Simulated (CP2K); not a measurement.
Crystal: BiTeBr.

```
Bi Te Br
1.0
     4.30963    0.00000    0.00000
    -2.15481    3.73224    0.00000
     0.00000    0.00000    6.80777
Bi Te Br
1 1 1
Cartesian
  0.0000 0.0000 0.0419
  0.0000 2.4882 1.7764
  2.1548 1.2441 4.9896
```

The cell is a database's computed one.

Base run:

```yaml
Program: CP2K 2026.2
Functional: TB-mBJ
Potentials_or_basis: POTENTIAL_UZH Bi GTH-PBE-q5, Te GTH-PBE-q6, Br GTH-PBE-q7; DZVP-MOLOPT-PBE-GTH basis
Density_cutoff: 9184 eV
k_mesh: 7 × 7 × 4
Occupations: fermi-dirac, width 0.01 eV
Spin: no spin polarisation
```

Its results: band gap on the k mesh 1.39 eV, direct.

Question: The run is repeated on the same cell with these changes: functional from TB-mBJ to PBEsol; density cutoff from 9184 eV to 6123 eV; cutoff of the grids from 675 Ry to 450 Ry. What comes out?

Answer: Band gap on the k mesh 1.09 eV, direct.

Caveats: spin-orbit coupling is left out, which as a rule narrows the gap of such compounds by several tenths of an eV; the basis of atomic orbitals isn't converged, which shifts pressures, moduli and gaps; this is a model potential without an energy functional, so only levels have meaning (some runs).

Wall time of the runs with 3 atoms in the input: PBEsol band structure, 13 s; TB-mBJ band structure, 48 s. They ran on 2 threads of Arm Neoverse V1. Launch command: `OMP_NUM_THREADS=2 cp2k.psmp -i bitebr_bands.inp -o bitebr_bands.out`. This isn't a like-for-like benchmark. The hosts were shared, so the times are rough.
